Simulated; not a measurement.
# TiH2: hydrostatic pressure series

These are results of DFT PBE, scalar-relativistic, plane waves, PAW, not measurements. (420 eV cutoff, 16×16×16 k-mesh, Gaussian smearing of 0.10 eV, no spin polarisation)

Starting point, cell and atoms relaxed:

```
CELL_PARAMETERS angstrom
0.00000 2.21134 2.21134
2.21134 0.00000 2.21134
2.21134 2.21134 0.00000
ATOMIC_POSITIONS crystal
Ti 0.00000 0.00000 0.00000
H 0.25000 0.25000 0.25000
H 0.75000 0.75000 0.75000
```

Cell and atoms are relaxed at each pressure within the symmetry of the start, at zero temperature, so transitions that lower the symmetry aren't seen. The k-mesh given is that at zero pressure and may differ at others.

(1) Give the structure at 90 GPa.

Answers

(1)
```
CELL_PARAMETERS angstrom
0.00000 1.97898 1.97898
1.97898 0.00000 1.97898
1.97898 1.97898 0.00000
ATOMIC_POSITIONS crystal
Ti 0.00000 0.00000 0.00000
H 0.25000 0.25000 0.25000
H 0.75000 0.75000 0.75000
```
Symmetry: Fm-3m, No. 225, cubic system. The conventional cell has a = 3.958 Å, b = 3.958 Å, c = 3.958 Å, α = 90.00°, β = 90.00°, γ = 90.00°. Ti (site symmetry m-3m) is surrounded by 8 H at 1.71 Å. H (site symmetry -43m) is surrounded by 4 Ti at 1.71 Å.

Timing: 8 of the runs behind this (inputs of 3 atoms) took 6.6 to 13 s of wall time each (median 11 s), on one thread (processor not recorded). Of these: PBE cell relaxation, 12 s. The program was a development build.
